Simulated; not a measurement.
Does relaxation matter for the field gradients of K3VS4?

Start: a Materials Project structure (computed, not necessarily an observed phase), taken as it stands.

Space group Pnma (No. 62); a = 9.1511, b = 10.5830, c = 9.2085 Å.

| site | Wyckoff | site symmetry | x | y | z |
| --- | --- | --- | --- | --- | --- |
| K1 | 8d | 1 | 0.0533 | 0.9553 | 0.2079 |
| K2 | 4c | .m. | 0.1378 | 0.2500 | 0.4170 |
| V | 4c | .m. | 0.7835 | 0.7500 | 0.0145 |
| S17 | 8d | 1 | 0.3311 | 0.0824 | 0.0510 |
| S18 | 4c | .m. | 0.1971 | 0.2500 | 0.7527 |
| S22 | 4c | .m. | 0.0003 | 0.2500 | 0.0795 |

One atom of each set is listed.

The numbers come from a DFT calculation (PBE, plane waves and PAW, scalar-relativistic, 420 eV cutoff, Γ-centred 3×3×3 k-points, Fermi–Dirac smearing 0.02 eV).

The largest force at the start is 0.13 eV/Å. Relaxing the ions at fixed cell moves them by 0.008 Å at most (atom 26, S) and 0.006 Å rms.

```json
{"site": "K1", "moved (Å)": "0.004", "first shell before": "7 S at 3.18–3.46 Å; also 1 K at 3.75 Å", "first shell after": "7 S at 3.18–3.46 Å; also 1 K at 3.75 Å", "V_zz before (10²¹ V/m²)": "1.23", "η before": "0.67"}
{"site": "K2", "moved (Å)": "0.004", "first shell before": "7 S at 3.14–3.74 Å; also 2 K at 3.75 Å, 2 S at 4.20 Å", "first shell after": "7 S at 3.14–3.73 Å; also 2 K at 3.75 Å, 2 S at 4.20 Å", "V_zz before (10²¹ V/m²)": "1.59", "η before": "0.61"}
{"site": "V", "moved (Å)": "0.002", "first shell before": "4 S at 2.15–2.16 Å", "first shell after": "4 S at 2.15–2.17 Å", "V_zz before (10²¹ V/m²)": "-0.64", "η before": "0.69"}
{"site": "S17", "moved (Å)": "0.008", "first shell before": "1 V at 2.15 Å", "first shell after": "1 V at 2.15 Å", "V_zz before (10²¹ V/m²)": "0.73", "η before": "0.13"}
{"site": "S18", "moved (Å)": "0.007", "first shell before": "1 V at 2.15 Å", "first shell after": "1 V at 2.16 Å", "V_zz before (10²¹ V/m²)": "1.54", "η before": "0.47"}
{"site": "S22", "moved (Å)": "0.005", "first shell before": "1 V at 2.16 Å", "first shell after": "1 V at 2.17 Å", "V_zz before (10²¹ V/m²)": "0.71", "η before": "0.73"}
```

Task: How do the gradients change?

Result: 

| site | V_zz after | η after | change of V_zz |
| --- | --- | --- | --- |
| K1 | 1.23 | 0.67 | 0.00 |
| K2 | 1.58 | 0.62 | -0.01 |
| V | -0.66 | 0.72 | -0.02 |
| S17 | 0.83 | 0.13 | +0.10 |
| S18 | 1.67 | 0.44 | +0.13 |
| S22 | 0.80 | 0.66 | +0.09 |

The largest change of V_zz is on S18, from 1.54 to 1.67. In per cent, |V_zz| changes by 0 on K, +2 on V, +8 to +13 on S (all sites that start above 0.5).

Timing: of two timed runs behind this (inputs of 32 atoms), the shorter needed 33 s of wall time and the longer 75 s, on 4 threads of Arm Neoverse V2. Launch command: `dft run input.yaml --threads 4 --pin off --max-ram 10240MiB --backend cpu --events-out ev --progress --plain --runs-dir out`. The hosts were shared with other jobs. The program was a development build.
